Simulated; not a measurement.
A plane-wave DFT run (scalar-relativistic PAW potentials unless the input names others): input and command.

```yaml
crystal:
  lattice:
    - [0.0, 3.235, 3.235]
    - [3.235, 0.0, 3.235]
    - [3.235, 3.235, 0.0]
  atoms:
    - { symbol: Bi, position: [0.0069551777, -0.0069551777, 0.0069551777] }
    - { symbol: Te, position: [0.5, 0.5, 0.5] }
basis:
  ecutwfc: 420
kpoints:
  mp_grid: { grid: [10, 10, 10] }
hamiltonian:
  xc: pbe
scf:
  occupations: { method: gaussian, width: 0.1 }
  conv_thr: 60
  max_iter: 60
output:
  forces: true
  eigenvalues: true
  stress: true
```

```bash
dft run input.yaml --threads 1 --pin off --max-ram 1331MiB --backend cpu --events-out ev --progress --plain --runs-dir out
```

Question: What is wrong with this input?

Answer: The program refuses it, because of a keyword of another program (scf.conv_thr: not typed → 60). Without that key it is accepted.

Abridged log:
```
Error: YAML parse error: error: line 17 column 3: unknown field `conv_thr`, expected one of max_iter, algorithm, n_extra_bands, self_checks, convergence, lower_state_search, omitted_lower_state_checks, lower_solution_reach, mixing, occupations, eigensolver, initial_density, exx
  --> <input>:17:3
   |
15 | scf:
16 |   occupations: { method: gaussian, width: 0.1 }
17 |   conv_thr: 60
   |   ^ unknown field `conv_thr`, expected one of max_iter, algorithm, n_extra_bands, self_checks, convergence, lower_state_search, omitted_lower_state_checks, lower_solution_reach, mixing, occupations, eigensolver, initial_density, exx
18 |   max_iter: 60
19 | output:
   |
```